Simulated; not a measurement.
Space group Pm-3m (No. 221). a = 3.317 Å, b = 3.317 Å, c = 3.317 Å, α = 90.00°, β = 90.00°, γ = 90.00°
| atom | site | symmetry | x | y | z |
| --- | --- | --- | --- | --- | --- |
| Cd | 1b | m-3m | 0.5000 | 0.5000 | 0.5000 |
| Au | 1a | m-3m | 0.0000 | 0.0000 | 0.0000 |

Equation of state of this CdAu structure (not necessarily the ground state), with shape and atoms relaxed at each volume where symmetry leaves them free. It has no gap at any of these volumes. The calculation used an electronic-structure code, DFT PBEsol, scalar-relativistic, plane waves, PAW.

Plane waves to 420 eV, a k mesh through Γ of 12×12×12 on the computed 2-atom cell and Gaussian smearing (0.10 eV); no spin polarisation.

```csv
V (Å³/atom),E − E(largest V) (meV/atom),P (GPa)
17.159,6.46,8.65
17.707,-14.65,3.90
18.255,-21.05,0.01
18.802,-15.41,-3.16
19.350,0.00,-5.74
```

**Question.** Fit a third-order Birch–Murnaghan equation to E(V).

**Answer.** V0 = 18.25 Å³/atom, B0 = 117 GPa, B0' = 5.8.

Spin-orbit coupling is left out, which matters for the bands of heavy elements.

Wall-clock times with 2 atoms in the input, where recorded: PBEsol single point (4 runs), 3.3 to 4.7 s each; PBEsol cell relaxation, 20 s. They ran on one thread of Arm Neoverse V1. The times give a sense of scale, and aren't a controlled comparison. The hosts were shared with other jobs. The program was a development build.
